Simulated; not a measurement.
The system is AlFe3.

```
CELL_PARAMETERS angstrom
0.00000 2.88714 2.88714
2.88714 0.00000 2.88714
2.88714 2.88714 0.00000
ATOMIC_POSITIONS crystal
Fe 0.75000 0.75000 0.75000
Fe 0.25000 0.25000 0.25000
Fe 0.50000 0.50000 0.50000
Al 0.00000 0.00000 0.00000
```

The cell comes from a database or a generator and needn't be the stable form of this composition.

Base run:

```yaml
Program: an electronic-structure code
Functional: PBE
Potentials_or_basis: built-in PAW
Cutoff: "420 eV (not typed: the program's choice for these potentials)"
k_mesh: 7 × 7 × 7
Occupations: fermi-dirac, width 0.05 eV
Spin: collinear spin, ferromagnetic start
Starting_moments: "[3.0, 3.0, 3.0, 0.0] μB"
Fixed_moment: 9 μB
```

Its results: pressure 15.2 GPa; site moments Fe +2.93, +2.87; Al +0.02 μB.

Question: The run is repeated on the same cell with these changes: fixed moment from 9 μB to 11.2 μB; moments at the start from [3.0, 3.0, 3.0, 0.0] to [3.73, 3.73, 3.73, 0.0]. What comes out?

Answer: Pressure 36.9 GPa; site moments Fe +3.39, +3.34; Al +0.18 μB.

Caveats: the total moment is fixed, so each spin has its own Fermi level; the thresholds are loose for stress; the pressure on the cell as given is tens of GPa (some runs).

Of two timed runs behind this (PBE single point; inputs of 4 atoms), the shorter took 4.3 s of wall time and the longer 4.9 s, on 2 threads of Intel Xeon Platinum 8259CL (Skylake/Cascade Lake). Launch command: `dft run input.yaml --threads 2 --pin off --max-ram 5632MiB --backend cpu --events-out ev --progress --plain --runs-dir out`. The hosts were shared, and the program was a development build.
